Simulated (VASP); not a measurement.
Runs of VASP 6.6.1 on SiC (Moissanite 3C). Symmetry: F-43m, No. 216, cubic system. The conventional cell has a = 4.358 Å, b = 4.358 Å, c = 4.358 Å, α = 90.00°, β = 90.00°, γ = 90.00°. Si (site symmetry -43m) has 4 C at 1.89 Å as nearest neighbours. C (site symmetry -43m) has 4 Si at 1.89 Å as nearest neighbours. 

```tsv
cell	target pressure	gap on the mesh (eV)	pressure (GPa)
relaxed to 30 GPa	30 GPa	(a)	30.0
relaxed to 5 GPa	5 GPa	1.35	5.0
relaxed to 10 GPa	10 GPa	1.33	10.0
relaxed	-	(b)	0.0
relaxed to 20 GPa	20 GPa	1.29	20.0
relaxed to 2 GPa	2 GPa	1.36	2.0
```

Alike in all rows: task relaxation of cell and atoms; level PBE; potentials or basis VASP PAW PBE potentials, release 64 (Si, C); no spin polarisation; k mesh 10 × 10 × 10; cutoff (eV) 600; smearing fermi-dirac 0.05 eV.

Question: Estimate the missing entries.

Answer: (a) 1.26; (b) 1.37.

Caveats: the cell is relaxed towards a set pressure, so the enthalpy falls and the energy may rise (some runs).

A k mesh can miss the band edges.

Run times: 6 timed runs behind this (PBE cell relaxation; inputs of 2 atoms) took 14 to 29 s of wall time each (median 20 s), on one MPI rank of Intel Xeon 6975P-C (Granite Rapids). Launch command: `mpirun -np 1 vasp_std > vasp.out`. The hosts were shared, so the times are rough.
